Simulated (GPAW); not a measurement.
# TaS2 (P6_3/mmc) in GPAW: further runs

One crystal, TaS2, is run at these levels: BLYP+D3, PBE; tasks: relaxation of cell and atoms, single point.

Everything below comes from runs of GPAW 26.7.0. Logs are shortened: lines on timing, memory, paths and dates and some standing lists are left out, and cuts for length are marked. The log counts tension as positive stress, the text compression.

## 1. Starting point

Symmetry: P6_3/mmc, No. 194, hexagonal system. Conventional cell: a = 3.339 Å, b = 3.339 Å, c = 12.551 Å, α = 90.00°, β = 90.00°, γ = 120.00°. Around Ta (site symmetry -6m2) lie 6 S at 2.47 Å. S (site symmetry 3m) has 3 Ta at 2.47 Å as nearest neighbours.

The cell is a database's computed one.

## 2. Relaxation of cell and atoms, BLYP+D3

run.py

```python
from ase.calculators.mixing import SumCalculator
from ase.filters import FrechetCellFilter
from ase.io import read, write
from ase.optimize import LBFGS
from dftd3.ase import DFTD3
from gpaw import GPAW, PW, setup_paths

setup_paths.insert(0, '.')

atoms = read('POSCAR')

calc = GPAW(mode=PW(600),
            xc='BLYP',
            kpts={'size': (6, 6, 2), 'gamma': True},
            occupations={'name': 'fermi-dirac', 'width': 0.05},
            nbands=45,
            convergence={'density': 1e-05, 'energy': 1e-05},
            eigensolver='davidson',
            maxiter=150,
            txt='gpaw.txt')
atoms.calc = SumCalculator([calc, DFTD3(method='blyp', damping='d3zero')])
opt = LBFGS(FrechetCellFilter(atoms), trajectory='relax.traj', logfile='-')
done = opt.run(fmax=0.02, steps=100)
calc.write('gs.gpw')
write('result.traj', atoms)
print('Converged:', done)
print('Cell:', atoms.cell.cellpar().round(4))
print('Volume:', round(atoms.get_volume(), 4))
print(atoms.get_scaled_positions().round(5))
```

POSCAR

```
TaS2
1.0
    3.3385202152      0.0000000000      0.0000000000
   -1.6692601076      2.8912433174      0.0000000000
    0.0000000000      0.0000000000     12.5510734900
Ta S
2 4
Direct
    0.0000000000      0.0000000000      0.7500000000
    0.0000000000      0.0000000000      0.2500000000
    0.3333333333      0.6666666667      0.3734672200
    0.6666666667      0.3333333333      0.8734672200
    0.6666666667      0.3333333333      0.6265327800
    0.3333333333      0.6666666667      0.1265327800
```

Potentials or basis: PAW data sets generated in the run's folder for this functional, pw.

On the command line:

```
> gpaw-setup -f BLYP S Ta
> OMP_NUM_THREADS=1 python run.py
```

gpaw.txt:

```text
__  _  _
 | _ |_)|_||  |
 |__||  | ||/\| - 26.7.0

Input parameters:
  mode=PW(ecut=600.0),
  convergence={'density': 1e-05, 'energy': 1e-05},
  eigensolver=Davidson(niter=2),
  kpts=MonkhorstPack(size=(6, 6, 2), gamma=True),
  maxiter=150,
  nbands=45,
  occupations=Occupations(name='fermi-dirac', width=0.05),
  xc=XC(name='BLYP')

Diagonalizing LCAO Hamiltonian
Converting LCAO to pw mode

            S

       Ta
            S

         S

       Ta
         S

Atoms  # Å, Bohr magnetons
|   | symbol |         x |        y |         z |    initial magnetic moments |
|---|--------|-----------|----------|-----------|-----------------------------|
| 0 |     Ta |  0.000000 | 0.000000 |  9.413305 | ( 0.0000,  0.0000,  0.0000) |
| 1 |     Ta |  0.000000 | 0.000000 |  3.137768 | ( 0.0000,  0.0000,  0.0000) |
| 2 |      S | -0.000000 | 1.927496 |  4.687415 | ( 0.0000,  0.0000,  0.0000) |
| 3 |      S |  1.669260 | 0.963748 | 10.962951 | ( 0.0000,  0.0000,  0.0000) |
| 4 |      S |  1.669260 | 0.963748 |  7.863659 | ( 0.0000,  0.0000,  0.0000) |
| 5 |      S | -0.000000 | 1.927496 |  1.588122 | ( 0.0000,  0.0000,  0.0000) |

Unit cell  # Å
| periodic |         x |        y |         z |   lengths |     angles |
|----------|-----------|----------|-----------|-----------|------------|
|      yes |  3.338520 | 0.000000 |  0.000000 |  3.338520 |  90.000000 |
|      yes | -1.669260 | 2.891243 |  0.000000 |  3.338520 |  90.000000 |
|      yes |  0.000000 | 0.000000 | 12.551073 | 12.551073 | 120.000000 |

Number of symmetries: 12
Symmetry operations  # r_c * U_cc + t_c -> r_c
|    | kind |            matrix            |
|----|------|------------------------------|
|  0 |  σ   |  1, 1, 0,  0,-1, 0,  0, 0, 1 |
|  1 |  S6  |  1, 1, 0, -1, 0, 0,  0, 0,-1 |
|  2 |  E   |  1, 0, 0,  0, 1, 0,  0, 0, 1 |
|  3 |  C2  |  1, 0, 0, -1,-1, 0,  0, 0,-1 |
|  4 |  C2  |  0, 1, 0,  1, 0, 0,  0, 0,-1 |
|  5 |  C3  |  0, 1, 0, -1,-1, 0,  0, 0, 1 |
|  6 |  S6  |  0,-1, 0,  1, 1, 0,  0, 0,-1 |
|  7 |  σ   |  0,-1, 0, -1, 0, 0,  0, 0, 1 |
|  8 |  σ   | -1, 0, 0,  1, 1, 0,  0, 0, 1 |
|  9 |  i   | -1, 0, 0,  0,-1, 0,  0, 0,-1 |
| 10 |  C3  | -1,-1, 0,  1, 0, 0,  0, 0, 1 |
| 11 |  C2  | -1,-1, 0,  0, 1, 0,  0, 0,-1 |
[... 123 lines left out ...]
xc functional:
  name: BLYP with 2 nearest neighbor stencil

convergence criteria:
[... 6 lines left out ...]
|iter     | |      energy | eigst |  dens |
|---------|-|-------------|-------|-------|
|iter:   1| |  -38.535897 | +0.18 |       |
|iter:   2| |  -38.342055 | -1.03 | -1.09 |
|iter:   3| |  -37.827399 | -1.09 | -1.12 |
|iter:   4| |  -37.506431 | -2.00 | -1.46 |
|iter:   5| |  -37.438861 | -2.44 | -1.75 |
|iter:   6| |  -37.443848 | -3.45 | -2.04 |
|iter:   7| |  -37.444385 | -4.30 | -2.80 |
|iter:   8| |  -37.443097 | -4.98 | -2.77 |
|iter:   9| |  -37.443108 | -5.96 | -3.59 |
|iter:  10| |  -37.443107c| -6.90 | -4.25 |
|iter:  11| |  -37.443108c| -7.80c| -4.84 |
|iter:  12| |  -37.443107c| -8.71c| -5.44c|

Converged in 12 steps
Energy contributions relative to reference atoms: (reference = -891846.260458)

Energy contributions:
  Kinetic:          57.676119
  Coulomb:         -59.287583
  Zero:             -0.142972
  External:          0.000000
  Xc:              -35.658642
  Entropy:          -0.060057
  Spinorbit:         0.000000
  ----------------------------
  Free energy:     -37.473136
  Extrapolated:    -37.443107
[... 60 lines left out ...]
Atoms  # Å, Bohr magnetons
|   | symbol |         x |         y |         z |    initial magnetic moments |
|---|--------|-----------|-----------|-----------|-----------------------------|
| 0 |     Ta |  0.000000 | -0.000000 |  9.418890 | ( 0.0000,  0.0000,  0.0000) |
| 1 |     Ta | -0.000000 |  0.000000 |  3.139630 | ( 0.0000,  0.0000,  0.0000) |
| 2 |      S | -0.000000 |  1.929568 |  4.697917 | ( 0.0000,  0.0000,  0.0000) |
| 3 |      S |  1.671055 |  0.964784 | 10.977176 | ( 0.0000,  0.0000,  0.0000) |
| 4 |      S |  1.671055 |  0.964784 |  7.860603 | ( 0.0000,  0.0000,  0.0000) |
| 5 |      S | -0.000000 |  1.929568 |  1.581344 | ( 0.0000,  0.0000,  0.0000) |

Unit cell  # Å
| periodic |         x |         y |         z |   lengths |     angles |
|----------|-----------|-----------|-----------|-----------|------------|
|      yes |  3.342110 |  0.000000 |  0.000000 |  3.342110 |  90.000000 |
|      yes | -1.671055 |  2.894352 | -0.000000 |  3.342110 |  90.000000 |
|      yes |  0.000000 | -0.000000 | 12.558520 | 12.558520 | 120.000000 |

Number of symmetries: 12
Symmetry operations  # r_c * U_cc + t_c -> r_c
|    | kind |            matrix            |
|----|------|------------------------------|
|  0 |  σ   |  1, 1, 0,  0,-1, 0,  0, 0, 1 |
|  1 |  S6  |  1, 1, 0, -1, 0, 0,  0, 0,-1 |
|  2 |  E   |  1, 0, 0,  0, 1, 0,  0, 0, 1 |
|  3 |  C2  |  1, 0, 0, -1,-1, 0,  0, 0,-1 |
|  4 |  C2  |  0, 1, 0,  1, 0, 0,  0, 0,-1 |
|  5 |  C3  |  0, 1, 0, -1,-1, 0,  0, 0, 1 |
|  6 |  S6  |  0,-1, 0,  1, 1, 0,  0, 0,-1 |
|  7 |  σ   |  0,-1, 0, -1, 0, 0,  0, 0, 1 |
|  8 |  σ   | -1, 0, 0,  1, 1, 0,  0, 0, 1 |
|  9 |  i   | -1, 0, 0,  0,-1, 0,  0, 0,-1 |
| 10 |  C3  | -1,-1, 0,  1, 0, 0,  0, 0, 1 |
| 11 |  C2  | -1,-1, 0,  0, 1, 0,  0, 0,-1 |
[... 221 lines left out ...]
Atoms  # Å, Bohr magnetons
|   | symbol |         x |         y |         z |    initial magnetic moments |
|---|--------|-----------|-----------|-----------|-----------------------------|
| 0 |     Ta |  0.000000 | -0.000000 |  9.424805 | ( 0.0000,  0.0000,  0.0000) |
| 1 |     Ta | -0.000000 |  0.000000 |  3.141603 | ( 0.0000,  0.0000,  0.0000) |
| 2 |      S | -0.000000 |  1.934889 |  4.717617 | ( 0.0000,  0.0000,  0.0000) |
| 3 |      S |  1.675663 |  0.967444 | 11.000823 | ( 0.0000,  0.0000,  0.0000) |
| 4 |      S |  1.675663 |  0.967444 |  7.848791 | ( 0.0000,  0.0000,  0.0000) |
| 5 |      S | -0.000000 |  1.934889 |  1.565585 | ( 0.0000,  0.0000,  0.0000) |

Unit cell  # Å
| periodic |         x |         y |         z |   lengths |     angles |
|----------|-----------|-----------|-----------|-----------|------------|
|      yes |  3.351325 |  0.000000 |  0.000000 |  3.351325 |  90.000000 |
|      yes | -1.675663 |  2.902333 | -0.000000 |  3.351325 |  90.000000 |
|      yes |  0.000000 | -0.000000 | 12.566408 | 12.566408 | 120.000000 |

Number of symmetries: 12
Symmetry operations  # r_c * U_cc + t_c -> r_c
|    | kind |            matrix            |
|----|------|------------------------------|
|  0 |  σ   |  1, 1, 0,  0,-1, 0,  0, 0, 1 |
|  1 |  S6  |  1, 1, 0, -1, 0, 0,  0, 0,-1 |
|  2 |  E   |  1, 0, 0,  0, 1, 0,  0, 0, 1 |
|  3 |  C2  |  1, 0, 0, -1,-1, 0,  0, 0,-1 |
|  4 |  C2  |  0, 1, 0,  1, 0, 0,  0, 0,-1 |
|  5 |  C3  |  0, 1, 0, -1,-1, 0,  0, 0, 1 |
|  6 |  S6  |  0,-1, 0,  1, 1, 0,  0, 0,-1 |
|  7 |  σ   |  0,-1, 0, -1, 0, 0,  0, 0, 1 |
|  8 |  σ   | -1, 0, 0,  1, 1, 0,  0, 0, 1 |
|  9 |  i   | -1, 0, 0,  0,-1, 0,  0, 0,-1 |
| 10 |  C3  | -1,-1, 0,  1, 0, 0,  0, 0, 1 |
| 11 |  C2  | -1,-1, 0,  0, 1, 0,  0, 0,-1 |
[... 220 lines left out ...]
Atoms  # Å, Bohr magnetons
|   | symbol |         x |         y |         z |    initial magnetic moments |
|---|--------|-----------|-----------|-----------|-----------------------------|
| 0 |     Ta |  0.000000 | -0.000000 |  9.418983 | ( 0.0000,  0.0000,  0.0000) |
| 1 |     Ta | -0.000000 |  0.000000 |  3.139661 | ( 0.0000,  0.0000,  0.0000) |
| 2 |      S | -0.000000 |  1.936235 |  4.716463 | ( 0.0000,  0.0000,  0.0000) |
| 3 |      S |  1.676829 |  0.968117 | 10.995792 | ( 0.0000,  0.0000,  0.0000) |
| 4 |      S |  1.676829 |  0.968117 |  7.842180 | ( 0.0000,  0.0000,  0.0000) |
| 5 |      S | -0.000000 |  1.936235 |  1.562851 | ( 0.0000,  0.0000,  0.0000) |

Unit cell  # Å
| periodic |         x |         y |         z |   lengths |     angles |
|----------|-----------|-----------|-----------|-----------|------------|
|      yes |  3.353657 |  0.000000 | -0.000000 |  3.353657 |  90.000000 |
|      yes | -1.676829 |  2.904352 | -0.000000 |  3.353657 |  90.000000 |
|      yes | -0.000000 | -0.000000 | 12.558643 | 12.558643 | 120.000000 |

Number of symmetries: 12
Symmetry operations  # r_c * U_cc + t_c -> r_c
|    | kind |            matrix            |
|----|------|------------------------------|
|  0 |  σ   |  1, 1, 0,  0,-1, 0,  0, 0, 1 |
|  1 |  S6  |  1, 1, 0, -1, 0, 0,  0, 0,-1 |
|  2 |  E   |  1, 0, 0,  0, 1, 0,  0, 0, 1 |
|  3 |  C2  |  1, 0, 0, -1,-1, 0,  0, 0,-1 |
|  4 |  C2  |  0, 1, 0,  1, 0, 0,  0, 0,-1 |
|  5 |  C3  |  0, 1, 0, -1,-1, 0,  0, 0, 1 |
|  6 |  S6  |  0,-1, 0,  1, 1, 0,  0, 0,-1 |
|  7 |  σ   |  0,-1, 0, -1, 0, 0,  0, 0, 1 |
|  8 |  σ   | -1, 0, 0,  1, 1, 0,  0, 0, 1 |
|  9 |  i   | -1, 0, 0,  0,-1, 0,  0, 0,-1 |
| 10 |  C3  | -1,-1, 0,  1, 0, 0,  0, 0, 1 |
| 11 |  C2  | -1,-1, 0,  0, 1, 0,  0, 0,-1 |
[... 2724 lines left out ...]
Stress tensor  # eV/Ang^3
|         x |         y |         z |
|-----------|-----------|-----------|
| -0.020025 |  0.000000 | -0.000000 |
|  0.000000 | -0.020025 |  0.000000 |
| -0.000000 |  0.000000 | -0.030312 |

Forces  # eV/Ang
|        x |        y |        z |
|----------|----------|----------|
|  0.00000 | -0.00000 | -0.00022 |  # Ta   0
|  0.00000 |  0.00000 |  0.00022 |  # Ta   1
|  0.00000 | -0.00000 |  0.00928 |  # S    2
| -0.00000 |  0.00000 |  0.00947 |  # S    3
| -0.00000 | -0.00000 | -0.00928 |  # S    4
|  0.00000 | -0.00000 | -0.00947 |  # S    5

# Writing to gs.gpw (mode='')
```

Wall time 9.1 min (1 thread of Arm Neoverse V1, shared host); peak memory 0.33 GiB.

Results:

| Property | Result |
| --- | --- |
| Free energy | -40.2188 eV |
| Relaxed volume | 19.70 Å³/atom |
| Relaxed cell | a = 3.372 Å, b = 3.372 Å, c = 12.000 Å, α = 90.00°, β = 90.00°, γ = 120.00° |
| Space group after relaxing (to 0.05 Å) | P6_3/mmc (No. 194) |
| Energy gained by relaxing | 13.7 meV/atom |
| Ionic steps | 14 |
| Pressure after relaxing | 0.0 GPa |
| Band gap on the k mesh | none (metal or under the smearing width) |
| Dispersion energy per atom | -0.463 eV |

The path:
```csv
step,energy change (eV),largest force (eV/Å),pressure (GPa),volume (Å³)
1,0.0000,0.5402,3.05,121.15
2,-0.0206,0.3584,2.08,121.48
3,-0.0417,0.0131,0.06,122.23
4,-0.0437,0.0403,-0.16,122.32
5,-0.0545,0.1168,-1.19,122.80
6,-0.0594,0.0733,-1.41,122.90
7,-0.0618,0.0260,-1.18,122.73
8,-0.0629,0.0853,-0.90,122.46
9,-0.0650,0.1487,-0.49,121.92
10,-0.0692,0.2041,0.05,120.86
11,-0.0754,0.2007,0.52,119.28
12,-0.0803,0.1115,0.50,118.19
13,-0.0823,0.0234,0.17,118.04
14,-0.0824,0.0009,0.02,118.19
```

Final structure:
```yaml
crystal:
  lattice:
    - [3.37239, 0.00000, 0.00000]
    - [-1.68620, 2.92058, 0.00000]
    - [0.00000, 0.00000, 11.99971]
  atoms:
    - { symbol: Ta, position: [0.00000, 0.00000, 0.75000] }
    - { symbol: Ta, position: [0.00000, 0.00000, 0.25000] }
    - { symbol: S, position: [0.33333, 0.66667, 0.38007] }
    - { symbol: S, position: [0.66667, 0.33333, 0.88007] }
    - { symbol: S, position: [0.66667, 0.33333, 0.61993] }
    - { symbol: S, position: [0.33333, 0.66667, 0.11993] }
```

Levels at points of the mesh, in eV from the Fermi level:
```csv
k point,band 21,band 22,band 23,band 24,band 25,band 26,band 27,band 28
"(0.00, 0.00, 0.00)",-1.48,-1.44,-1.44,-0.13,0.70,1.63,2.94,2.94
"(0.00, 0.00, 0.50)",-1.46,-1.46,-1.43,-1.43,1.37,1.37,2.98,2.98
"(0.50, 0.50, 0.00)",-2.24,-1.56,-1.27,-0.91,-0.36,-0.06,3.25,3.32
"(0.50, 0.50, 0.50)",-1.63,-1.63,-1.41,-1.41,-0.13,-0.13,3.28,3.28
```

Caveat: the k mesh is coarse (spacing up to 0.36 Å⁻¹), so the values aren't converged; the real-space grid changes only in steps as the cell moves.

## 3. Single point, PBE

run.py

```python
from ase.dft.bandgap import bandgap
from ase.io import read, write
from ase.units import GPa
from gpaw import GPAW, PW

atoms = read('TaS2.cif')

calc = GPAW(mode=PW(600),
            xc='PBE',
            kpts={'size': (4, 4, 1), 'gamma': True},
            occupations={'name': 'fermi-dirac', 'width': 0.05},
            nbands=45,
            convergence={'density': 1e-05, 'energy': 1e-05},
            maxiter=100,
            txt='gpaw.txt')
atoms.calc = calc
energy = atoms.get_potential_energy()
forces = atoms.get_forces()
stress = atoms.get_stress()
calc.write('gs.gpw')
write('result.traj', atoms)
print(f'Energy: {energy:.6f} eV')
print('Forces (eV/A):')
print(forces.round(4))
print('Stress (GPa):', (stress / GPa).round(3))
print('Fermi level:', round(calc.get_fermi_level(), 4), 'eV')
print(f'Gap: {bandgap(calc)[0]:.4f} eV, direct: {bandgap(calc, direct=True)[0]:.4f} eV')
```

TaS2.cif

```cif
data_TaS2
_cell_length_a 3.33852022
_cell_length_b 3.33852022
_cell_length_c 12.55107349
_cell_angle_alpha 90.00000000
_cell_angle_beta 90.00000000
_cell_angle_gamma 120.00000000
_space_group_name_H-M_alt 'P6_3/mmc'
_space_group_name_Hall '-P 6c 2c'
_space_group_IT_number 194
loop_
_space_group_symop_operation_xyz
'x,y,z'
'-x,-y,-z'
'x-y,x,z+1/2'
'-x+y,-x,-z+1/2'
'-y,x-y,z'
'y,-x+y,-z'
'-x,-y,z+1/2'
'x,y,-z+1/2'
'-x+y,-x,z'
'x-y,x,-z'
'y,-x+y,z+1/2'
'-y,x-y,-z+1/2'
'-y,-x,-z+1/2'
'y,x,z+1/2'
'-x,-x+y,-z'
'x,x-y,z'
'-x+y,y,-z+1/2'
'x-y,-y,z+1/2'
'y,x,-z'
'-y,-x,z'
'x,x-y,-z+1/2'
'-x,-x+y,z+1/2'
'x-y,-y,-z'
'-x+y,y,z'
loop_
_atom_site_label
_atom_site_type_symbol
_atom_site_symmetry_multiplicity
_atom_site_Wyckoff_symbol
_atom_site_fract_x
_atom_site_fract_y
_atom_site_fract_z
_atom_site_occupancy
Ta1 Ta 2 b 0.0000000000 0.0000000000 0.7500000000 1
S1 S 4 f 0.3333333333 0.6666666667 0.3734672200 1
```

Potentials or basis: GPAW PAW data sets (gpaw-data 1.2.1), pw.

On the command line:

```
> OMP_NUM_THREADS=1 python run.py
```

Run time: 12 s. Hardware: 1 thread of INTEL XEON PLATINUM 8581C at 2.30GHz (Emerald Rapids), shared host; peak memory 0.21 GiB.

These settings aren't checked as converged: the numbers below hold their error.

Results:

```
Free energy            : -42.2601 eV
Pressure               : 2.2 GPa
Largest force          : 0.323 eV/Å
Band gap on the k mesh : none (metal or under the smearing width)
```

Caveat: the k mesh is coarse (spacing up to 0.54 Å⁻¹), so the values aren't converged; this functional lacks dispersion, which binds the layers, so the pressure and a relaxed spacing across them are unreliable.
